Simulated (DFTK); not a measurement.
MoW:

```
CELL_PARAMETERS angstrom
1.57928 -2.23430 0.00000
1.57928 2.23430 0.00000
0.00000 0.00000 4.48659
ATOMIC_POSITIONS crystal
W 0.50000 0.50000 0.50000
Mo 0.00000 0.00000 0.00000
```

The cell comes from a database or a generator and needn't be the stable form of this composition.

* Program: DFTK 0.8.2
* Task: single point
* Functional: PBE
* Potentials or basis: dojo.nc.sr.pbe.v0_4_1.standard.upf (PBE)
* Cutoff: 1088 eV
* k mesh: 10 × 10 × 6
* Occupations: fermi-dirac, width 0.05 eV
* Spin: no spin polarisation

On this cell: pressure 2.7 GPa; largest force under 0.003 eV/Å; band gap on the k mesh none (metal or under the smearing width).

The same run follows on a disturbed copy (atoms moved at random, drawn with an rms of 0.05 Å):

```xyz
2
Lattice="1.5793 -2.2343 0.0000 1.5793 2.2343 0.0000 0.0000 0.0000 4.4866" Properties=species:S:1:pos:R:3 pbc="T T T"
W     1.6183    0.0212    2.2719
Mo    0.0167   -0.0082    0.0512
```

What does the disturbed cell give?

The energy (extrapolated to zero smearing) moves by +3.9 meV/atom; pressure 2.9 GPa; largest force 0.400 eV/Å; band gap on the k mesh none (metal or under the smearing width).

Forces in eV/Å, atoms in the order of the input:
```
W   -0.104 -0.195  0.334
Mo   0.104  0.195 -0.333
```

Stress tensor (GPa, compression positive):
```
 3.77  0.00 -0.04
 0.00  2.78 -0.09
-0.04 -0.09  2.01
```

Of two timed runs behind this (PBE single point; inputs of 2 atoms), the shorter took 2.8 min of wall time and the longer 13 min, on one thread of AMD EPYC 9R45 (Zen 5). Launch command: `julia --threads=1 run.jl`. The hosts were shared with other jobs.
